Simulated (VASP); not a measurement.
Crystal: LaP2Ru2.

```
CELL_PARAMETERS angstrom
-2.01271 2.01271 5.47562
2.01271 -2.01271 5.47562
2.01271 2.01271 -5.47562
ATOMIC_POSITIONS crystal
La 0.00000 0.00000 0.00000
P 0.64509 0.64509 0.00000
P 0.35491 0.35491 0.00000
Ru 0.75000 0.25000 0.50000
Ru 0.25000 0.75000 0.50000
```

The cell is a database's computed one.

| Item | Value |
| --- | --- |
| Program | VASP 6.6.1 |
| Task | relaxation of cell and atoms |
| Functional | PBEsol |
| Potentials or basis | VASP PAW PBE potentials, release 64 (La, P, Ru_pv) |
| Cutoff | 600 eV |
| k mesh | 14 × 14 × 14 |
| Occupations | methfessel-paxton, width 0.1 eV |
| Spin | no spin polarisation |

At the start: pressure -3.4 GPa; volume 17.75 Å³/atom.

**Question.** Where does the relaxation end?

**Answer.** Over 7 steps the energy falls by 9.1 meV/atom and the volume is 17.08 Å³/atom (-3.7 %); space group I4/mmm (No. 139, to 0.05 Å).

The path:
| step | energy change (eV) | largest force (eV/Å) | pressure (GPa) | volume (Å³) |
| --- | --- | --- | --- | --- |
| 1 | 0.0000 | 0.1561 | -3.39 | 88.73 |
| 2 | 0.0264 | 0.7867 | 6.21 | 83.99 |
| 3 | -0.0216 | 0.3996 | 0.20 | 86.79 |
| 4 | -0.0358 | 0.1885 | 0.11 | 86.27 |
| 5 | -0.0428 | 0.1031 | 0.03 | 85.53 |
| 6 | -0.0452 | 0.0211 | -0.07 | 85.43 |
| 7 | -0.0453 | 0.0088 | -0.07 | 85.41 |

Final structure:
```yaml
crystal:
  lattice:
    - [-2.00736, 2.00736, 5.29923]
    - [2.00736, -2.00736, 5.29923]
    - [2.00736, 2.00736, -5.29923]
  atoms:
    - { symbol: La, position: [0.00000, 0.00000, 0.00000] }
    - { symbol: P, position: [0.64080, 0.64080, 0.00000] }
    - { symbol: P, position: [0.35920, 0.35920, 0.00000] }
    - { symbol: Ru, position: [0.75000, 0.25000, 0.50000] }
    - { symbol: Ru, position: [0.25000, 0.75000, 0.50000] }
```

Caveat: the PAW data sets were made with another functional, which shifts forces and pressure a little.

Run time: the PBEsol cell relaxation behind this (5 atoms in its input) took 47 min of wall time on 2 MPI ranks of Intel Xeon Platinum 8488C (Sapphire Rapids). Launch command: `mpirun -np 2 vasp_std > vasp.out`. The host was shared with other jobs.
